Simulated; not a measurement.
Field gradients of PbS with Te replacing S from run to run

Cell of run 1: a supercell of PbS (space group Cmcm) built from a computed structure from the Materials Project (it need not be an observed phase), with all atoms left at the host's positions.

Space group Amm2 (No. 38); a = 8.5586, b = 12.4797, c = 11.9826 Å.

| site | Wyckoff | site symmetry | x | y | z |
| --- | --- | --- | --- | --- | --- |
| Pb1 | 2b | mm2 | 0.5000 | 0.5000 | 0.7028 |
| Pb2 | 2a | mm2 | 0.0000 | 0.5000 | 0.7028 |
| Pb3 | 4e | m.. | 0.5000 | 0.6667 | 0.2028 |
| Pb4 | 4d | m.. | 0.0000 | 0.6667 | 0.2028 |
| Pb7 | 4c | .m. | 0.7500 | 0.5000 | 0.9639 |
| Pb9 | 8f | 1 | 0.7500 | 0.6667 | 0.4639 |
| Te | 2b | mm2 | 0.5000 | 0.5000 | 0.4785 |
| S14 | 2a | mm2 | 0.0000 | 0.5000 | 0.4785 |
| S15 | 4e | m.. | 0.5000 | 0.6667 | 0.9785 |
| S16 | 4d | m.. | 0.0000 | 0.6667 | 0.9785 |
| S19 | 4c | .m. | 0.7500 | 0.5000 | 0.1881 |
| S21 | 8f | 1 | 0.7500 | 0.6667 | 0.6881 |

One atom of each set is listed; the run and its k-mesh use a cell of 24 atoms with edges of 8.65, 11.98, 8.56 Å.

Relaxed positions (PBE, cell held):

Pb1 (0.5000, 0.5000, 0.7069)
Pb2 (0.0000, 0.5000, 0.7025)
Pb3 (0.5000, 0.6683, 0.2027)
Pb4 (0.0000, 0.6622, 0.2071)
Pb7 (0.7455, 0.5000, 0.9624)
Pb9 (0.7627, 0.6762, 0.4652)
Te (0.5000, 0.5000, 0.4542)
S14 (0.0000, 0.5000, 0.4758)
S15 (0.5000, 0.6675, 0.9748)
S16 (0.0000, 0.6576, 0.9816)
S19 (0.7477, 0.5000, 0.1882)
S21 (0.7520, 0.6675, 0.6915)

All runs are DFT with the program (plane waves and PAW, scalar-relativistic unless spin–orbit coupling is named, Γ-centred meshes, Fermi–Dirac smearing where given) in this cell.

Run 1: PBE, atoms at the host's positions; 420 eV, 3×3×2 k-points, smearing 0.01 eV.
Run 2: PBE, atoms relaxed; 420 eV, 3×3×2 k-points, smearing 0.01 eV.
Run 3: r2SCAN, at the relaxed atoms; 500 eV, 3×3×2 k-points, smearing 0.01 eV.

```csv
run,Pb1 V_zz (η),Pb3 V_zz (η),Pb4 V_zz (η),Pb9 V_zz (η),Te V_zz (η)
1,-46.9 (0.04),-23.5 (0.06),-23.4 (0.09),17.41 (0.99),-2.20 (0.72)
2,-20.2 (0.13),-16.41 (0.08),-19.11 (0.14),14.49 (0.67),4.90 (0.35)
3,?,?,?,?,?
```

V_zz in 10²¹ V/m²; 5 of the 12 sets of like atoms are followed.

Problem. Estimate the row of run 3.

Solution. Pb1: -23.1 (0.10); Pb3: -18.38 (0.07); Pb4: -21.5 (0.11); Pb9: 15.83 (0.80); Te: 5.23 (0.20). It lies nearest to run 2, from whose tensors on these sites it differs by 2.86 at most (largest principal value of the difference, on Pb1). Taken one at a time, the positions of the atoms (as given or relaxed) move the tensors on these sites by up to 26.70 (largest principal value of the change, on Pb1), the functional (r2SCAN with its higher cutoff) by 2.86 (Pb1).

The defect repeats with the cell of 24 atoms, so it feels its images: sites between two images don't show the values beside a lone defect, and zeros or small values of η there can come from the images' arrangement. Pb carries a gradient in the pure host already, so the values there aren't the defect's effect alone. Leaving out spin–orbit coupling shifts gradients on Pb by a few per cent in wide-gap crystals, and can shift them far more where the calculated gap is small or absent, as here. The relaxation keeps the site symmetry mm2 of the start, so the impurity can move only along its axis; a start off the site could end lower. Leaving out spin–orbit coupling shifts gradients on Pb by a few per cent, and by more where contributions nearly cancel. In run 1 the atoms aren't at the calculated equilibrium (largest force 2.5 eV/Å).

Time and hardware: 3 timed runs behind this (inputs of 24 atoms) took 1.9 to 6.3 min of wall time each, on one thread of Arm Neoverse V2. Launch command: `dft run input.yaml --threads 1 --pin off --max-ram 3072MiB --backend cpu --events-out ev --progress --plain --runs-dir out`. The machines were shared, and the program was a development build.
